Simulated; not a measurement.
Crystal: Sn.

```xyz
2
Lattice="-2.9401 2.9401 1.5993 2.9401 -2.9401 1.5993 2.9401 2.9401 -1.5993" Properties=species:S:1:pos:R:3 pbc="T T T"
Sn    0.0000    0.0000    0.0000
Sn    0.0000    2.9401    0.7997
```

Base run:

- Program: an electronic-structure code
- Functional: r2SCAN
- Potentials or basis: all-electron LAPW, scalar-relativistic
- Cutoff: 208 eV (chosen from the basis error)
- Basis error allowed: 0.001 eV/atom
- k mesh: 9 × 9 × 9
- Occupations: fermi-dirac, width 0.05 eV
- Spin: no spin polarisation

Its results: pressure -0.1 GPa.

Question: The run is repeated on the same cell with these changes: functional from r2SCAN to PBEsol. What comes out?

Answer: Pressure -1.4 GPa.

Time and hardware: of two timed runs behind this, the shorter needed 24 s of wall time and the longer 26 s, on one thread of AMD EPYC 7R13 (Zen 3) or Intel Xeon Platinum 8375C (Ice Lake). Shared hosts; development build.
